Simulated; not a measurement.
**MnO$_{2}$: course of a relaxation**

These are results of DFT r2SCAN, scalar-relativistic, plane waves, PAW, not measurements. Settings: 500 eV cutoff, 12×12×4 k-mesh, Gaussian smearing of 0.10 eV, collinear spin.

What was changed in SiO2: Si → Mn on all its sites, cell and atoms relaxed.

With moments and this functional the run may sit in a state above the lowest one.

Command:

```bash
dft run input.yaml --threads 2 --pin off --max-ram 5120MiB --backend cpu --events-out ev --progress --plain --runs-dir out
```

Input:

```yaml
crystal:
  lattice:
    - [5.3877993776, 0.0, 0.0]
    - [-2.6938996888, 4.6659711315, 0.0]
    - [0.0, 0.0, 9.1632703216]
  atoms:
    - { symbol: Mn, position: [0.6666666667, 0.3333333333, 0.937046069], spin: 2.63 }
    - { symbol: Mn, position: [0.6666666667, 0.3333333333, 0.562953931], spin: 2.63 }
    - { symbol: Mn, position: [0.3333333333, 0.6666666667, 0.062953931], spin: 2.63 }
    - { symbol: Mn, position: [0.3333333333, 0.6666666667, 0.437046069], spin: 2.63 }
    - { symbol: O, position: [0.0, 0.4133082358, 0.0] }
    - { symbol: O, position: [0.4133082358, 0.4133082358, 0.5] }
    - { symbol: O, position: [0.5866917642, 0.0, 0.5] }
    - { symbol: O, position: [0.5866917642, 0.5866917642, 0.0] }
    - { symbol: O, position: [0.0, 0.5866917642, 0.5] }
    - { symbol: O, position: [0.6666666667, 0.3333333333, 0.75] }
    - { symbol: O, position: [0.3333333333, 0.6666666667, 0.25] }
    - { symbol: O, position: [0.4133082358, 0.0, 0.0] }
basis:
  ecutwfc: 500
kpoints:
  mp_grid: { grid: [12, 12, 4] }
hamiltonian:
  xc: r2scan
scf:
  occupations: { method: gaussian, width: 0.1 }
output:
  forces: true
  stress: true
  eigenvalues: true
  populations: true
magnetization:
  spin_polarized: true
relax:
  adjacent_minimum: "off"
  f_tol: 0.01
  max_steps: 60
  cell: { stress_tol: 0.1 }
```

F is the free energy. Steps run on the plane waves of an earlier cell, but the last one, and at times one on the way, on a freshly chosen basis, so a repeated geometry can differ a little in energy.

Steps:

| step | F − F(1) (eV) | largest force component (eV/Å) | V (Å³/atom) | P (GPa) |
| --- | --- | --- | --- | --- |
| 1 | 0.0000 | 0.551 | 19.197 | 6.29 |
| 2 | -0.1913 | 0.295 | 19.699 | 2.85 |
| 3 | -0.2573 | 0.078 | 20.080 | 0.08 |
| 4 | -0.2652 | 0.048 | 20.038 | -0.27 |
| 5 | -0.2883 | 0.041 | 19.643 | -0.95 |
| 6 | -0.3018 | 0.015 | 19.322 | -0.43 |
| 7 | -0.3083 | 0.014 | 18.958 | -0.03 |
| 8 | -0.3083 | 0.006 | 18.968 | 0.00 |
| 9 | -0.3070 | 0.004 | 18.968 | 0.00 |

Relaxed structure:

```xyz
12
Lattice="5.2464 0.0000 0.0000 -2.6232 4.5435 0.0000 0.0000 0.0000 9.5487" Properties=species:S:1:pos:R:3 pbc="T T T"
Mn    2.6232    1.5145    8.9090
Mn    2.6232    1.5145    5.4140
Mn    0.0000    3.0290    0.6396
Mn    0.0000    3.0290    4.1347
O    -0.9991    1.7305    0.0000
O     0.9991    1.7305    4.7743
O     3.2481    0.0000    4.7743
O     1.6241    2.8130    0.0000
O    -1.6241    2.8130    4.7743
O     2.6232    1.5145    7.1615
O     0.0000    3.0290    2.3872
O     1.9983    0.0000    0.0000
```

Symmetry: P6_322, No. 182, hexagonal system. The conventional cell has a = 5.246 Å, b = 5.246 Å, c = 9.549 Å, α = 90.00°, β = 90.00°, γ = 120.00°. Mn (site symmetry 3) is surrounded by 4 O at 1.75 to 1.76 Å. Around O (site symmetry 2) lie 2 Mn at 1.76 Å. Around O (site symmetry 32) lie 2 Mn at 1.75 Å.

The run converged. Time: 17 min on 2 threads of Intel(R) Xeon(R) 6975P-C (Granite Rapids) (shared host), peak memory 2.2 GiB.